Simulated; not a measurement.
## TiZn₂O₄: Quadrupolar parameters

The cell is a computed structure from the Materials Project (it need not be an observed phase), atoms as given.

Space group Imma (No. 74); a = 5.9719, b = 6.0238, c = 8.7409 Å.

```csv
site,Wyckoff,site symmetry,x,y,z
Ti,4b,2/m..,0.0000,0.5000,0.5000
Zn3,4e,mm2,0.0000,0.2500,0.1390
Zn4,4d,.2/m.,0.2500,0.7500,0.2500
O7,8h,m..,0.0000,0.5137,0.2753
O9,8i,.m.,0.7770,0.7500,0.5041
```

One atom of each set is listed; the run and its k-mesh use a cell of 14 atoms with edges of 6.09, 6.09, 6.09 Å.

The numbers come from a DFT calculation (r2SCAN, plane waves and PAW, scalar-relativistic, 500 eV cutoff, Γ-centred 5×5×5 k-points, Fermi–Dirac smearing 0.02 eV).

V_zz is the principal component of the electric field gradient with the largest magnitude, η = (V_xx − V_yy)/V_zz and C_Q = eQV_zz/h. ν_Q = 3|C_Q|/[2I(2I − 1)].

Ti-47: I = 5/2, Q = 302.0 mb; ⁶⁷Zn: I = 5/2, Q = 122.0 mb; 17O: I = 5/2, Q = -25.58 mb. Quadrupole moments are those of Pyykkö's year-2017 table.

```tsv
site	atoms	first shell	C_Q (MHz)	η	ν_Q (MHz)
Ti	2	6 O at 1.97–2.01 Å	-25.3	0.61	3.79
Zn3	2	4 O at 1.99–2.03 Å	4.54	0.35	0.681
Zn4	2	6 O at 2.07–2.23 Å	16.3	0.11	2.44
O7	4	1 Ti at 1.97 Å, 3 Zn at 1.99–2.07 Å	-1.78	0.40	0.266
O9	4	2 Ti at 2.01 Å, 2 Zn at 2.03–2.23 Å	-2.17	0.48	0.326
```

At this cell the r2SCAN pressure is -7 GPa, so with r2SCAN the cell would shrink if it were relaxed. The entry's cell may itself be off. With these PAW files V_zz is typically within 2 to 3 % of all-electron values, but misses above 10 % occur on Zn.

The run behind this (14 atoms in its input) needed 1.9 min of wall time on one thread of Arm Neoverse N1. Launch command: `dft run input.yaml --threads 1 --pin off --max-ram 2560MiB --backend cpu --events-out ev --progress --plain --runs-dir out`. The host was shared with other jobs. The program was a development build.
